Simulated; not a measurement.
# TiAu: pressure against volume

TiAu, Pm-3m, a = 3.264 Å. The structure is a COD entry; whether it is the stable form wasn't checked. The program: PBE, PAW, 420 eV, Γ-centred 14×14×14 mesh on 2 atoms, Gaussian smearing 0.10 eV; no spin polarisation. Symmetry fixes shape and atoms, so the cell is only scaled; pressure is positive in compression.

```tsv
V (Å³/atom)	P (GPa)
15.295	?
15.817	16.63
16.338	10.10
16.859	4.60
17.381	-0.03
17.902	-3.92
18.424	-7.18
19.119	-10.72
```

Task: Take V0 = 17.381 Å³/atom, count pressures from its P0 = -0.03 GPa, fit the third-order Birch–Murnaghan form to the other rows, and predict the missing pressure.

Result: With the Eulerian strain f = ½[(V0/V)^(2/3) − 1] and y = (P − P0)/[3f(1 + 2f)^(5/2)], the form is the line y = B0 + 1.5 B0 (B0′ − 4) f. Rows (f, y): 0.03244, 146.3; 0.02106, 144.6; 0.01027, 142.8; -0.00975, 139.7; -0.01905, 137.9; -0.03078, 135.7. Means f = 0.0006983, y = 141.17; Σ(Δf)² = 0.003004, ΣΔfΔy = 0.5004; the slope is their ratio. y = 141.1 + 166.6 f GPa, so B0 = 141.1 GPa and B0′ = 4 + 2 × (166.6)/(3 × 141.1) = 4.79. At V = 15.295, f = 0.04449, y = 148.51 and P = 24.50 GPa. The run gave 24.39 GPa, so the fit is 0.11 GPa too high, a small miss on the scale of the series.

Spin polarisation was left out, and a magnetic state may lie lower. Spin–orbit coupling is left out, which can shift energies with elements as heavy as these.

Wall times with 2 atoms in the input, where recorded: PBE cell relaxation, 4.1 s on 2 threads of AMD EPYC 9R45 (Zen 5); PBE single point (7 runs), 3.6 to 4.7 s each on one thread (processor not recorded). Each time covers all that its run computed. Some hosts were shared, and the program was a development build.
